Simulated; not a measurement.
PbO (Litharge):

```
Pb O
1.0
     3.99000    0.00000    0.00000
     0.00000    3.99000    0.00000
     0.00000    0.00000    5.01000
Pb O
2 2
Direct
  0.50000 0.00000 0.76000
  0.00000 0.50000 0.24000
  0.50000 0.50000 0.00000
  0.00000 0.00000 0.00000
```

Base run:

```yaml
Program: an electronic-structure code
Functional: PBEsol
Potentials_or_basis: all-electron LAPW, non-relativistic
Cutoff: 294 eV
Density_cutoff: 1177 eV
Basis_error_allowed: 0.002 eV/atom
k_mesh: 7 × 7 × 6
Occupations: fermi-dirac, width 0.05 eV
Spin: no spin polarisation
```

Its results: pressure -3.2 GPa; largest force 0.037 eV/Å.

Question: After a change of settings the same cell gave: pressure -0.9 GPa; largest force 0.322 eV/Å. Which change was it?
A. functional from PBEsol to PBE; potentials or basis from all-electron LAPW, non-relativistic to all-electron LAPW, scalar-relativistic
B. potentials or basis from all-electron LAPW, non-relativistic to all-electron LAPW, inner shells corrected to Dirac's equation
C. functional from PBEsol to LDA; potentials or basis from all-electron LAPW, non-relativistic to all-electron LAPW, scalar-relativistic

Answer: B.

Caveats: relativity is left out, which matters for the heavier elements (some runs).

Not every run made on this cell is shown here.

Time and hardware: 10 timed runs behind this (inputs of 4 atoms) took 15 s to 2.4 min of wall time each (median 38 s), on 2 threads of various AMD EPYC and Arm Neoverse processors. For example: LDA band structure, 15 s; PBEsol band structure (5 runs), 18 to 53 s each. The times give a sense of scale, and aren't a controlled comparison. The hosts were shared, so the times are rough. The program was a development build.
